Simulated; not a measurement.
HfN: the effect of functional

The system is HfN.

```
CELL_PARAMETERS angstrom
0.00000 2.45482 2.45482
2.45482 0.00000 2.45482
2.45482 2.45482 0.00000
ATOMIC_POSITIONS crystal
Hf 0.00000 0.00000 0.00000
N 0.25000 0.25000 0.25000
```

The cell comes from a database or a generator and needn't be the stable form of this composition.

Alike in all runs:

| Quantity | Value |
| --- | --- |
| Program | unnamed code |
| Task | band structure |
| Potentials or basis | all-electron LAPW, scalar-relativistic |
| Cutoff | 392 eV (chosen from the basis error) |
| Basis error allowed | 0.001 eV/atom |
| k mesh | 9 × 9 × 9 |
| Occupations | fermi-dirac, width 0.05 eV |
| Spin | no spin polarisation |

```csv
functional,pressure (GPa)
PBEsol,-5.0
LDA,-9.6
r2SCAN,?
```

What does the run with functional r2SCAN give?

Pressure -2.2 GPa.

Wall times with 2 atoms in the input: LDA band structure, 34 s; PBEsol band structure, 35 s; r2SCAN band structure, 46 s. They ran on one thread of Arm Neoverse V1. Each time covers all that its run computed. The hosts were shared with other jobs. The program was a development build.
